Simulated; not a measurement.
## ZrPbO3: moving O off its site

ZrPbO3, Amm2, a = 4.116 Å, b = 5.861 Å, c = 5.995 Å. The structure is a COD entry; whether it is the stable form wasn't checked. The program: PBEsol, PAW, 420 eV, Γ-centred 6×6×6 mesh on 5 atoms, Gaussian smearing 0.05 eV; no spin polarisation.

```
CELL_PARAMETERS angstrom
4.11598 0.00000 0.00000
0.00000 2.93047 2.99744
0.00000 -2.93047 2.99744
ATOMIC_POSITIONS crystal
Zr 0.50000 0.49226 0.49226
Pb 0.00000 0.04978 0.04978
O 0.50000 0.43817 0.97068
O 0.50000 0.97068 0.43817
O 0.00000 0.44211 0.44211
```

Atom 5 (O) moves by x along the unit vector (0.707, -0.707, 0.000), with its periodic images; all else is held. y is the free energy of the cell over the start, F the force along the path summed over the moved atoms. Symmetry makes y even in x.

```tsv
x (Å)	y (meV)	F (eV/Å)
-0.600	1780.3	6.47
-0.200	176.4	1.80
0.000	0.0	0.00
0.100	43.4	-0.87
0.300	?	?
0.400	743.2	-3.94
0.500	1198.3	-5.17
```

Question: Fit y = c2 x² + c4 x⁴ to the energies of the other rows, give the force constant, and predict energy and force of the missing row.

Answer: Least squares on the rows shown. y = 4412.4 x² + 1487.0 x⁴. The force constant is 2 c2 = 8.82 eV/Å² (for all images moving together, not for a lone atom). The force −dy/dx at the missing row is -2.81 eV/Å (computed -2.82). At x = 0.300 the fit asked for gives 409.2 meV. The run gave 406.1 meV, so the fit is 3.1 meV too high, within twice the rms miss on the fitted rows (1.6 meV).

Spin–orbit coupling is left out, which can shift energies with elements as heavy as these.

Cost: 7 runs of about 2.2 core-minutes in all, on Arm Neoverse V2 (shared hosts).